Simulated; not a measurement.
GeP: strain and displacement

```yaml
crystal:
  lattice:
    - [-1.77200, 1.77200, 2.79050]
    - [1.77200, -1.77200, 2.79050]
    - [1.77200, 1.77200, -2.79050]
  atoms:
    - { symbol: Ge, position: [0.00000, 0.00000, 0.00000] }
    - { symbol: P, position: [0.42700, 0.42700, 0.00000] }
```

Atom numbers follow the list: Ge1, P2.

The conventional cell has a = 3.544 Å, b = 3.544 Å, c = 5.581 Å, α = 90.00°, β = 90.00°, γ = 90.00°. Ge (atom 1) is surrounded by 5 P at 2.38 to 2.54 Å. Around P (atom 2) lie 5 Ge at 2.38 to 2.54 Å.

The cell is COD entry 1528443, as deposited and not checked against the literature; nothing was relaxed.

The calculation used DFT, PBE, all-electron LAPW, scalar-relativistic.

Numerical set-up: a Γ-centred 14×14×16 k mesh, Fermi–Dirac smearing of 0.03 eV, basis error target 1 meV/atom, no spin polarisation; this mesh doesn't keep the crystal's whole symmetry, which leaves small spurious terms.

The unchanged cell is at 3.09 GPa.

In a metal, stresses and small energies carry noise from the k mesh.

x, y and z are the Cartesian axes of the cell as listed; fractional coordinates follow a strain, and an engineering shear is twice the off-diagonal strain component.

With this change (z strained by +1.5 % at fixed volume), what becomes of the energy and stress and forces?

Energy change +1 meV/atom; stress change (xx, yy, zz, yz, xz, xy) 2.11, 2.11, -3.42, 0.00, 0.00, 0.11 GPa, compression positive; change of the force on Ge1 (-0.001, -0.001, 0.205) eV/Å.

With atom 1 (Ge) moved by (0.0000, 0.0000, 0.0800) Å: energy change +14 meV/atom; stress change (xx, yy, zz, yz, xz, xy) -0.78, -0.78, 5.45, 0.07, 0.07, -0.01 GPa, compression positive; change of the force on Ge1 (0.003, 0.003, -0.777) eV/Å.

What force constant does this one finite step give for Ge1 along its displacement (all its periodic images move with it)?

k = −ΔF·u/|u|² = 9.71 eV/Å², so the force pulls the atom back.

Cost: 3 timed runs behind this (inputs of 2 atoms) needed 2.2 to 4.4 min of wall time each, on one thread (processor not recorded). The program was a development build.
